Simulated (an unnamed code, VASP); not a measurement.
SnS: VASP beside the unnamed code

```
Sn S
1.0
     0.00000    3.28677    3.28677
     3.28677    0.00000    3.28677
     3.28677    3.28677    0.00000
Sn S
1 1
Direct
  0.00000 0.00000 0.00000
  0.25000 0.25000 0.25000
```

Change from the starting cell: volume scaled by 1.02.

Alike in both runs: task single point; functional PBE; k mesh 7 × 7 × 7; occupations fermi-dirac, width 0.05 eV; no spin polarisation.

|  | VASP | unnamed code |
| --- | --- | --- |
| version | VASP 6.6.1 | unnamed code |
| potentials or method | VASP PAW PBE potentials, release 64 (Sn_d, S) | unnamed-code PAW |
| plane-wave cutoff (eV) | 520 | 420 |
| valence electrons in the cell | 20 | 20 |

|  | VASP | unnamed code | unnamed code less VASP |
| --- | --- | --- | --- |
| gap on the k mesh at the Fermi level (eV) | 0.46 | 0.46 | -0.001 |
| least direct gap on the mesh (eV) | 0.85 | 0.85 | -0.001 |
| pressure (GPa) | -0.8 | -0.7 | +0.03 |

Caveats: spin-orbit coupling is left out, which moves the levels of the heavy elements; an odd mesh through Γ misses points on the zone boundary, where band edges often lie (VASP); odd divisions of the mesh miss points on the zone boundary, where band edges often lie, so the gap on the mesh can be too wide (unnamed code).

Time and hardware:

|  | VASP | unnamed code |
| --- | --- | --- |
| wall time | not given | 1.6 s |
| run on | 1 core | 2 threads |
| processor | AMD EPYC 7R43 (Zen 3) | Arm Neoverse V1 |
| launch command | `mpirun -np 1 vasp_std > vasp.out` | `dft run input.yaml --threads 2 --pin off --max-ram 5120MiB --backend cpu --events-out ev --progress --plain --runs-dir out` |

Each run was timed once on a host shared with other jobs, which can slow it. A run may also have computed things that aren't shown. The unnamed code was a development build. These times show the scale of the cost.
